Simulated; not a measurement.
# TiNi (Pm-3m): a series of runs

Runs on TiNi. Level: LDA. Tasks: single point, equation of state.

Everything below comes from runs of the program. Logs are shortened: lines on timing, memory, paths and dates and some standing lists are left out, and cuts for length are marked.

## 1. Starting point

The structure is cubic, space group Pm-3m (No. 221). The conventional cell has a = 2.988 Å, b = 2.988 Å, c = 2.988 Å, α = 90.00°, β = 90.00°, γ = 90.00°. Ni (site symmetry m-3m) is surrounded by 8 Ti at 2.59 Å. Around Ti (site symmetry m-3m) lie 8 Ni at 2.59 Å.

The cell comes from a database or a generator and needn't be the stable form of this composition.

## 2. Single point, LDA, collinear spin, ferromagnetic start, 12.54 Å³/atom (volume scaled by 0.94)

input.yaml reads:

```yaml
crystal:
  lattice:
    - [2.9270680729, 0.0, 0.0]
    - [0.0, 2.9270680729, 0.0]
    - [0.0, 0.0, 2.9270680729]
  atoms:
    - { symbol: Ni, position: [0.0, 0.0, 0.0], spin: 1.0 }
    - { symbol: Ti, position: [0.5, 0.5, 0.5], spin: 1.0 }
hamiltonian:
  xc: lda
  pseudopotentials: { kind: paw }
magnetization:
  spin_polarized: true
kpoints:
  mp_grid: { grid: [9, 9, 9] }
scf:
  occupations: { method: fermi_dirac, width: 0.05 }
output:
  forces: true
  stress: true
  eigenvalues: true
```

Potentials or basis: built-in PAW.

Launch:

```
> dft run input.yaml --threads 2 --pin off --max-ram 5632MiB --backend cpu --events-out ev --progress --plain --runs-dir out
```

Output:

```text
Warning: RAYON_NUM_THREADS=2 ignored (pool sized by the plan → 2); use --threads N
Engine: dft, aarch64-unknown-linux-gnu
Pseudopotentials: kind: paw
Pseudopotential: Ni, paw, valence charge 18, recommended cutoff 420 eV (normal), Ni.paw
Pseudopotential: Ti, paw, valence charge 12, recommended cutoff 420 eV (normal), Ti.paw
Functional definition: SPW92
  exchange = slater_x
  correlation = pw_c
Crystal: 2 atoms, lattice volume = 25.078 Å³
Basis set: ecut = 420 eV, 461 PW (Γ)
Bands: 20, of which v1, the nominal top of the filled ones, is band 15 counted from 1 (14 counted from 0)
Symmetry: 48 space group operations
Space group: Pm-3m (ITA 221), of the structure as read, at distance tolerance 2.9e-5 Å
Magnetic group: BNS 221.92 (UNI 1594), of the structure as read, at distance tolerance 2.9e-5 Å
k-points: 35 of 729
Non-local potential: Ni, projectors of the file, l = 0: 3, l = 1: 2, l = 2: 3, l = 3: 1
Non-local potential: Ti, projectors of the file, l = 0: 3, l = 1: 2, l = 2: 3, l = 3: 1
PAW form: soft (Blöchl's): semilocal exchange-correlation on the pseudo side does not see the compensation charge
PAW frozen core: Ni, regenerated for the run's functional, and the local potential with it (the file was generated under x = pbe(κ = 0.804, μ = 0.2195149727645171), c = pbe(β = 0.06672455060314922))
PAW frozen core: Ti, regenerated for the run's functional, and the local potential with it (the file was generated under x = pbe(κ = 0.804, μ = 0.2195149727645171), c = pbe(β = 0.06672455060314922))
PAW one-centre angular grid: Ni, 590 points (default); XC on 64 Gauss nodes
PAW one-centre angular grid: Ti, 590 points (default); XC on 64 Gauss nodes
Initial density: superposition of atomic densities (chi_scale 0.1, normalization cell)
Starting moments: Σ|m| = 2 μB on 2 of 2 sites
Initial wavefunctions: pseudopotential atomic-orbital guess
Functional: x = slater, c = lda
SCF iter   1: F=—  HF=-8224.324246 eV  |F-HF|=—  |Δ(HF+E_count)|=         —  Δρ=1.19e-1 (↑1.19e-1 ↓4.47e-2)  dr2=1.70e0  dr2_m=1.37e0  M=0.412 μB ∫|m|=0.413 μB  β_m=0.30  ethr=3.10e-3  ⟨swp⟩=3.6  Hψ=5265  notcnv=0
Mixer restart at iter 1: flushing history
preconditioner: auto → none  [metal: Δε(μ)=0.086 eV  Ē_g=5.566 eV  σ=0.050 eV  W_gap=0.40  n_scr=6 (ndim 8)  ℏωp=27.7 eV  f_vac=0.000  D(μ)=1.60/eV (n_scr^D=18)  sad-step TF]
SCF iter   2: F=—  HF=-8223.641438 eV  |F-HF|=—  |Δ(HF+E_count)|=   6.83e-1  Δρ=6.59e-2 (↑6.59e-2 ↓6.50e-2)  dr2=9.69e-1  dr2_m=8.24e-1  M=0.366 μB ∫|m|=0.366 μB  β_m=0.53  ethr=3.10e-3  ⟨swp⟩=2.4  Hψ=2635  notcnv=0
SCF iter   3: F=—  HF=-8224.245737 eV  |F-HF|=—  |Δ(HF+E_count)|=   6.04e-1  Δρ=6.44e-2 (↑6.44e-2 ↓3.10e-2)  dr2=1.10e0  dr2_m=2.84e-1  M=0.256 μB ∫|m|=0.257 μB  β_m=0.50  ethr=3.10e-3  ⟨swp⟩=3.7  Hψ=2947  notcnv=0
SCF iter   4: F=—  HF=-8224.348040 eV  |F-HF|=—  |Δ(HF+E_count)|=   1.02e-1  Δρ=1.84e-2 (↑1.75e-2 ↓1.84e-2)  dr2=1.05e-2  dr2_m=7.22e-2  M=0.144 μB ∫|m|=0.144 μB  β_m=0.58  ethr=3.10e-3  ⟨swp⟩=2.0  Hψ=2254  notcnv=0
SCF iter   5: F=—  HF=-8224.448325 eV  |F-HF|=—  |Δ(HF+E_count)|=   1.00e-1  Δρ=5.20e-3 (↑2.81e-3 ↓5.20e-3)  dr2=9.57e-3  dr2_m=6.23e-4  M=0.030 μB ∫|m|=0.030 μB  β_m=0.75  ethr=3.50e-5  ⟨swp⟩=2.2  Hψ=2383  notcnv=0
SCF iter   6: F=—  HF=-8224.444590 eV  |F-HF|=—  |Δ(HF+E_count)|=   3.74e-3  Δρ=1.46e-3 (↑1.46e-3 ↓4.73e-4)  dr2=5.24e-4  dr2_m=8.84e-5  M=0.007 μB ∫|m|=0.007 μB  β_m=0.70  ethr=3.19e-5  ⟨swp⟩=2.0  Hψ=2223  notcnv=0
SCF iter   7: F=—  HF=-8224.444653 eV  |F-HF|=—  |Δ(HF+E_count)|=   6.29e-5  Δρ=7.45e-4 (↑7.45e-4 ↓4.01e-4)  dr2=2.04e-4  dr2_m=9.85e-6  M=0.003 μB ∫|m|=0.003 μB  β_m=0.85  ethr=1.75e-6  ⟨swp⟩=2.1  Hψ=1920  notcnv=0
SCF iter   8: F=—  HF=-8224.444754 eV  |F-HF|=—  |Δ(HF+E_count)|=   1.01e-4  Δρ=1.32e-4 (↑1.29e-4 ↓1.32e-4)  dr2=1.45e-5  dr2_m=1.36e-7  M=0.001 μB ∫|m|=0.001 μB  β_m=0.93  ethr=6.79e-7  ⟨swp⟩=2.0  Hψ=1812  notcnv=0
SCF iter   9: F=—  HF=-8224.444760 eV  |F-HF|=—  |Δ(HF+E_count)|=   5.66e-6  Δρ=4.65e-5 (↑3.39e-5 ↓4.65e-5)  dr2=1.61e-6  dr2_m=1.94e-8  M=0.000 μB ∫|m|=0.000 μB  β_m=0.96  ethr=4.82e-8  ⟨swp⟩=2.0  Hψ=1847  notcnv=0
SCF iter  10: F=—  HF=-8224.444760 eV  |F-HF|=—  |Δ(HF+E_count)|=   2.77e-7  Δρ=5.18e-6 (↑3.11e-6 ↓5.18e-6)  dr2=7.28e-9  dr2_m=1.46e-9  M=0.000 μB ∫|m|=0.000 μB  β_m=0.93  ethr=5.35e-9  ⟨swp⟩=2.0  Hψ=1934  notcnv=0
SCF iter  11: F=—  HF=-8224.444760 eV  |F-HF|=—  |Δ(HF+E_count)|=   5.70e-9  Δρ=7.65e-6 (↑7.65e-6 ↓7.22e-6)  dr2=3.63e-8  dr2_m=3.88e-10  M=0.000 μB ∫|m|=0.000 μB  β_m=0.93  ethr=2.43e-11  ⟨swp⟩=2.0  Hψ=2493  notcnv=0
SCF iter  12: F=—  HF=-8224.444760 eV  |F-HF|=—  |Δ(HF+E_count)|=   3.84e-9  Δρ=1.29e-6 (↑1.11e-6 ↓1.29e-6)  dr2=9.23e-10  dr2_m=1.50e-11  M=0.000 μB ∫|m|=0.000 μB  β_m=0.93  ethr=2.43e-11  ⟨swp⟩=2.0  Hψ=2439  notcnv=0
SCF iter  13: F=-8224.444760 eV  HF=-8224.444760 eV  |F-HF|=3.82e-11  |Δ(HF+E_count)|=  3.64e-11  Δρ=2.48e-7 (↑2.34e-7 ↓2.48e-7)  dr2=4.21e-11  dr2_m=4.24e-13  M=0.000 μB ∫|m|=0.000 μB  ethr=3.08e-12  ⟨swp⟩=1.1  Hψ=3486  notcnv=0
SCF 1 converged in 13 iterations: F = -8224.444760 eV  dr2 = 4.21e-11
WARN: the starting moments were not kept: the SCF closed with an absolute magnetisation of 2.9e-6 μB, where they sum to 2 μB in size (2 sites). That is at most 0.1 of that sum. Measured as dr2_m measures the in/out step, that magnetisation stands 3.3e-12 eV from none, at or under the dr2_threshold of 1.0e-7 eV: it is no larger than a step whose dr2_m would equal this threshold. The system may hold no moment; this SCF shows only that its start led to no more than that. To try another start: raise the starting moments (crystal.atoms[].spin, magnetization.per_species, magnetization.initial_magnetization, or on a non-collinear deck that types none of these the spinor_matrix: blocks that start its atoms; where the total moment is fixed, keep their sum and leave initial_magnetization as it is; typed ones take the place of any that the run laid by itself, positive ones on a crystal's lanthanoids without a Hubbard term where scf.initial_density.shell_occupations: [] is typed) or, if the notice of its spin-set hold's release reads "site moments contracting" or "site moments show no strong build", lengthen the hold (scf.mixing.spin_hold: { on: { confirm: 4 } }). Each may lead to a state that holds a moment. A second SCF, from the converged charge density, with the starting moments and any scf.initial_density.shell_occupations laid on it anew, would have followed, and was not run: the deck does not ask for one (magnetization.retry_lost_moments is false, the default). To let it run, set magnetization.retry_lost_moments: true and run the deck again, where that key's refused combinations let it; where memory then withholds it, that run's warning says so.
SCF converged after 13 iterations
Magnetization: 0.0000 μB (15.0000 up, 15.0000 down)
Absolute magnetization: 0.0000 μB (∫|ρ↑−ρ↓|, with the PAW one-centre terms)
Spin contamination: 0.0000 ħ² per cell (⟨S²⟩ above its minimum at these occupations)
Per-site moments (μB) at R_I (Å): [(9.418995882169575e-7, 1.0456525652668265), (1.4363791947988622e-6, 1.0456525652668265)]
Free energy (F): -8224.444760 eV
Harris-Foulkes:  -8224.444760 eV  (|F-HF|=3.82e-11)
Internal energy: -8224.417456 eV  (E = F + TS)
E sigma→0 (E₀):  -8224.431108 eV
Entropy (-TS):   -0.027304 eV (-13.652 meV/atom)
Fermi energy:    17.398150 eV
--- Per-component energies (eV) ---
  E_band       = -415.603539
  E_kinetic    = 560.208406
  E_local      = -4446.533134  (includes V_loc(G=0)·N_el)
  E_nonlocal   = 647.660434
  E_hartree    = 1875.966911
  E_xc         = -183.511279
  E_vxc        = -234.105470  (∫ρ·V_xc dr)
  E_paw        = -2560.649609  (= ΣΔE_a)
  E_vpaw       = -694.767680  (= ΣTr[D̂ρ^β])
  E_aug_tail   = 0.000558  (compensation charges beyond the density's cutoff)
  E_ewald      = -4118.319814
  E_core_change = 0.760071  (= ΣΔE_core)
  E_smearing   = -0.027304  (= −TS)
  E_closure    = 0.000000  (closes the sum)
  Σ components = -8224.444760   (vs F -8224.444760, Δ=0.00e0)
--- Forces (eV/Å), atoms counted from 1 ---
  atom   1  Ni    -0.00000000     0.00000000    -0.00000000
  atom   2  Ti     0.00000000    -0.00000000     0.00000000
  max |Σ_I F_I| component: 5.52e-29 eV/Å
--- Stress (GPa, compression-positive) ---
        2.059377      -0.000000       0.000000
       -0.000000       2.059377      -0.000000
        0.000000      -0.000000       2.059377
  P = ⅓ Tr σ = 2.0594 GPa (20.594 kbar)
--- Band table (eV; the first three rows and the last of 70) ---
  k-point 0 ↑: bands = ["-85.4993", "-46.3160", "-46.3160", "-46.3160", "-39.0559", "-15.4493", "-15.4493", "-15.4493", "9.2895", "13.1023", "13.1023", "15.1956", "15.1956", "15.1956", "17.8464", "17.8464", "20.2043", "20.2043", "20.2043", "26.4556"]
  k-point 1 ↑: bands = ["-85.4992", "-46.3185", "-46.3158", "-46.3158", "-39.0505", "-15.4952", "-15.4461", "-15.4461", "9.5449", "13.2070", "13.2155", "15.1786", "15.1786", "15.2322", "17.7328", "17.8901", "19.8593", "19.8593", "20.1590", "25.3546"]
  k-point 2 ↑: bands = ["-85.4988", "-46.3249", "-46.3153", "-46.3153", "-39.0368", "-15.6100", "-15.4378", "-15.4378", "10.2760", "13.4867", "13.5021", "15.1408", "15.1408", "15.3283", "17.4126", "17.9132", "19.1379", "19.1379", "20.0411", "23.4003"]
  k-point 34 ↓: bands = ["-85.4960", "-46.3310", "-46.3310", "-46.3310", "-38.9371", "-15.7245", "-15.7242", "-15.7242", "14.2117", "14.3276", "14.3276", "14.9625", "14.9730", "14.9730", "16.1591", "16.1591", "20.5836", "20.5836", "24.0792", "24.6319"]
```

Run time: 2.1 s. Hardware: 2 threads of Arm Neoverse V1, shared host; peak memory 0.33 GiB.

Results:

```yaml
Free_energy: -8224.4448 eV
Pressure: 2.1 GPa
Band_gap_on_the_k_mesh: none (metal or under the smearing width)
Net_moment: 0.00 μB per cell
Absolute_moment: 0.00 μB per cell
```

Caveat: the PAW data sets come from PBE, with cores solved anew for the run's functional, which leaves a small shift of forces and pressure; the starting moments weren't kept.

## 3. Single point, LDA, collinear spin, ferromagnetic start, 12.81 Å³/atom (volume scaled by 0.96)

Edit input.yaml of step 2 so:

```diff
@@ -2,5 +2,5 @@
   lattice:
-    - [2.9270680729, 0.0, 0.0]
-    - [0.0, 2.9270680729, 0.0]
-    - [0.0, 0.0, 2.9270680729]
+    - [2.9476819075, 0.0, 0.0]
+    - [0.0, 2.9476819075, 0.0]
+    - [0.0, 0.0, 2.9476819075]
   atoms:
```

Potentials or basis: built-in PAW.

Launch:

```
> dft run input.yaml --threads 2 --pin off --max-ram 5632MiB --backend cpu --events-out ev --progress --plain --runs-dir out
```

It took 2.1 s on 2 threads of Arm Neoverse V1, shared host; peak memory 0.33 GiB.

The run converged. Its results:

```yaml
Free_energy: -8224.4448 eV
Pressure: -1.9 GPa
Band_gap_on_the_k_mesh: none (metal or under the smearing width)
Net_moment: 0.00 μB per cell
Absolute_moment: 0.00 μB per cell
```

Caveat: the PAW data sets come from PBE, with cores solved anew for the run's functional, which leaves a small shift of forces and pressure; the starting moments weren't kept.

## 4. Single point, LDA, collinear spin, ferromagnetic start, 13.07 Å³/atom (volume scaled by 0.98)

Edit input.yaml of step 3 so:

```diff
@@ -2,5 +2,5 @@
   lattice:
-    - [2.9476819075, 0.0, 0.0]
-    - [0.0, 2.9476819075, 0.0]
-    - [0.0, 0.0, 2.9476819075]
+    - [2.9680113906, 0.0, 0.0]
+    - [0.0, 2.9680113906, 0.0]
+    - [0.0, 0.0, 2.9680113906]
   atoms:
@@ -21 +21,5 @@
   eigenvalues: true
+  write_density: true
+  write_potential: true
+  elf: true
+  volumetric_format: npy
```

Launch:

```
> dft run input.yaml --threads 2 --pin off --max-ram 5632MiB --backend cpu --events-out ev --progress --plain --runs-dir out
```

Wall time 2.5 s (2 threads of Arm Neoverse V1, shared host); peak memory 0.34 GiB.

The run converged. Its results:

```
Free energy            : -8224.4323 eV
Pressure               : -5.5 GPa
Band gap on the k mesh : none (metal or under the smearing width)
Net moment             : 0.00 μB per cell
Absolute moment        : 0.00 μB per cell
```

Caveat: the PAW data sets come from PBE, with cores solved anew for the run's functional, which leaves a small shift of forces and pressure; the starting moments weren't kept.

## 5. Single point, LDA, collinear spin, ferromagnetic start, 13.34 Å³/atom

Edit input.yaml of step 4 so:

```diff
@@ -2,5 +2,5 @@
   lattice:
-    - [2.9680113906, 0.0, 0.0]
-    - [0.0, 2.9680113906, 0.0]
-    - [0.0, 0.0, 2.9680113906]
+    - [2.98806613, 0.0, 0.0]
+    - [0.0, 2.98806613, 0.0]
+    - [0.0, 0.0, 2.98806613]
   atoms:
@@ -21,5 +21 @@
   eigenvalues: true
-  write_density: true
-  write_potential: true
-  elf: true
-  volumetric_format: npy
```

Launch:

```
> dft run input.yaml --threads 2 --pin off --max-ram 5632MiB --backend cpu --events-out ev --progress --plain --runs-dir out
```

Run time: 2.1 s. Hardware: 2 threads of Arm Neoverse V1, shared host; peak memory 0.33 GiB.

It converged, with:

- Free energy: -8224.4084 eV
- Pressure: -8.7 GPa
- Band gap on the k mesh: none (metal or under the smearing width)
- Net moment: 0.00 μB per cell
- Absolute moment: 0.00 μB per cell

Caveat: the PAW data sets come from PBE, with cores solved anew for the run's functional, which leaves a small shift of forces and pressure; the starting moments weren't kept.

## 6. Single point, LDA, collinear spin, ferromagnetic start, 13.61 Å³/atom (volume scaled by 1.02)

Edit input.yaml of step 5 so:

```diff
@@ -2,5 +2,5 @@
   lattice:
-    - [2.98806613, 0.0, 0.0]
-    - [0.0, 2.98806613, 0.0]
-    - [0.0, 0.0, 2.98806613]
+    - [3.0078552241, 0.0, 0.0]
+    - [0.0, 3.0078552241, 0.0]
+    - [0.0, 0.0, 3.0078552241]
   atoms:
```

Potentials or basis: built-in PAW.

Launch:

```
> dft run input.yaml --threads 2 --pin off --max-ram 5632MiB --backend cpu --events-out ev --progress --plain --runs-dir out
```

Wall time 2.5 s (2 threads of Arm Neoverse V1, shared host); peak memory 0.34 GiB.

It converged, with:

| Item | Value |
| --- | --- |
| Free energy | -8224.3745 eV |
| Pressure | -11.6 GPa |
| Band gap on the k mesh | none (metal or under the smearing width) |
| Net moment | 0.00 μB per cell |
| Absolute moment | 0.00 μB per cell |

Caveat: the PAW data sets come from PBE, with cores solved anew for the run's functional, which leaves a small shift of forces and pressure; the starting moments weren't kept.

## 7. Single point, LDA, collinear spin, ferromagnetic start, 13.87 Å³/atom (volume scaled by 1.04)

Edit input.yaml of step 6 so:

```diff
@@ -2,5 +2,5 @@
   lattice:
-    - [3.0078552241, 0.0, 0.0]
-    - [0.0, 3.0078552241, 0.0]
-    - [0.0, 0.0, 3.0078552241]
+    - [3.0273872988, 0.0, 0.0]
+    - [0.0, 3.0273872988, 0.0]
+    - [0.0, 0.0, 3.0273872988]
   atoms:
@@ -21 +21,5 @@
   eigenvalues: true
+  write_density: true
+  write_potential: true
+  elf: true
+  volumetric_format: npy
```

Launch:

```
> dft run input.yaml --threads 2 --pin off --max-ram 5632MiB --backend cpu --events-out ev --progress --plain --runs-dir out
```

Wall time 3 s (2 threads of Arm Neoverse V1, shared host); peak memory 0.34 GiB.

The run converged. Its results:

```
Free energy            : -8224.3315 eV
Pressure               : -14.2 GPa
Band gap on the k mesh : none (metal or under the smearing width)
Net moment             : 0.00 μB per cell
Absolute moment        : 0.00 μB per cell
```

Caveat: the PAW data sets come from PBE, with cores solved anew for the run's functional, which leaves a small shift of forces and pressure; the starting moments weren't kept.

## 8. Single point, LDA, collinear spin, ferromagnetic start, 14.14 Å³/atom (volume scaled by 1.06)

Edit input.yaml of step 7 so:

```diff
@@ -2,5 +2,5 @@
   lattice:
-    - [3.0273872988, 0.0, 0.0]
-    - [0.0, 3.0273872988, 0.0]
-    - [0.0, 0.0, 3.0273872988]
+    - [3.0466705404, 0.0, 0.0]
+    - [0.0, 3.0466705404, 0.0]
+    - [0.0, 0.0, 3.0466705404]
   atoms:
@@ -21,5 +21 @@
   eigenvalues: true
-  write_density: true
-  write_potential: true
-  elf: true
-  volumetric_format: npy
```

Launch:

```
> dft run input.yaml --threads 2 --pin off --max-ram 5632MiB --backend cpu --events-out ev --progress --plain --runs-dir out
```

Wall time 2.6 s (2 threads of Arm Neoverse V1, shared host); peak memory 0.34 GiB.

The run converged. Its results:

* Free energy: -8224.2804 eV
* Pressure: -16.5 GPa
* Band gap on the k mesh: none (metal or under the smearing width)
* Net moment: 0.00 μB per cell
* Absolute moment: 0.00 μB per cell

Caveat: the PAW data sets come from PBE, with cores solved anew for the run's functional, which leaves a small shift of forces and pressure; the starting moments weren't kept.

## 9. Equation of state, LDA, collinear spin, ferromagnetic start

Potentials or basis: built-in PAW.

This step only gathers the single runs of the series.

Results:

```yaml
Equilibrium_volume: 12.67 Å³/atom
Bulk_modulus: 190 GPa
Pressure_derivative_of_the_bulk_modulus: 4.3
```

Energy against volume, from the lowest point:
```csv
volume (Å³/atom),energy (meV/atom)
12.539,0.04
12.806,0.00
13.073,6.28
13.340,18.20
13.606,35.17
13.873,56.67
14.140,82.23
```
